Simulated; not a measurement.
## BeGa15O24 with hamiltonian.xc changed

Computed with a plane-wave PAW code (scalar-relativistic, PAW set soft_2): PBEsol, collinear spin, 420 eV cutoff, k-mesh 2×2×2 shifted by half a step. These are the settings of the reference run.

Cell:

```
cell
1.0
    -4.7583   -1.5237   -5.6478
    -6.1387    4.5710   -0.0036
     1.3804    6.0946   -5.6442
Be Ga O
1 15 24
Direct
  0.6372 0.7239 0.6168
  0.8991 0.4175 0.4200
  0.1526 0.1655 0.1644
  0.4084 0.9091 0.9107
  0.5961 0.0829 0.0873
  0.8450 0.8285 0.8379
  0.0913 0.5787 0.5900
  0.3485 0.3327 0.3387
  0.4621 0.7146 0.3336
  0.7148 0.4682 0.0811
  0.9671 0.2112 0.8279
  0.2157 0.9621 0.5803
  0.7860 0.0324 0.4232
  0.0377 0.7847 0.1696
  0.2886 0.5351 0.9169
  0.5381 0.2897 0.6713
  0.5122 0.4976 0.7561
  0.7530 0.2400 0.5078
  0.0007 0.9917 0.2578
  0.2525 0.7406 0.0052
  0.7433 0.2650 0.9875
  0.9999 0.9999 0.7452
  0.2430 0.7542 0.4969
  0.4994 0.5059 0.2481
  0.4103 0.9350 0.1561
  0.6585 0.6931 0.9166
  0.9294 0.4186 0.6455
  0.1667 0.1812 0.4014
  0.8224 0.8081 0.5994
  0.0880 0.5646 0.3471
  0.3388 0.3154 0.0969
  0.5863 0.0680 0.8484
  0.0722 0.5953 0.8200
  0.3267 0.3493 0.5696
  0.5745 0.1004 0.3176
  0.8238 0.8540 0.0688
  0.1785 0.1429 0.9334
  0.4364 0.8892 0.6754
  0.6687 0.6548 0.4434
  0.9266 0.3987 0.1862
```

The reference run of this cell is solved again as a single point with these keys changed:

| key | reference run | changed run |
| --- | --- | --- |
| hamiltonian.xc | pbesol | revpbe |

**Question.** How far do the results move?

**Answer.** 

| quantity | reference run | changed run |
| --- | --- | --- |
| largest force (eV/Å) | 0.03 | 0.28 |
| gap on the mesh (eV) | 0.05 | 0.06 |
| moment of the cell (μB) | 1.00 | 1.00 |

The Hamiltonian isn't the same, so energies aren't compared. It took 19 iterations.

Caveats: the reference run: a carrier lies in a band of the host or at its edge, so the energy may hold band filling; a single point, atoms not relaxed again; semilocal functionals make gaps too small and can close them.

Timing: 6 timed runs behind this took 6.2 s to 6.6 min of wall time each (median 22 s), on 8 threads of Arm Neoverse V2. Of these: PBEsol single point (40 atoms), 6.2 s; PBEsol cell relaxation (10 atoms), 15 s; PBEsol phonon run, 3.7 min; PBEsol relaxation (40 atoms), 6.6 min. Launch command: `dft run input.yaml --threads 8 --pin off --max-ram 16384MiB --backend cpu --events-out ev --progress --plain --runs-dir out`. This isn't a like-for-like benchmark. The machines were shared, and the program was a development build.
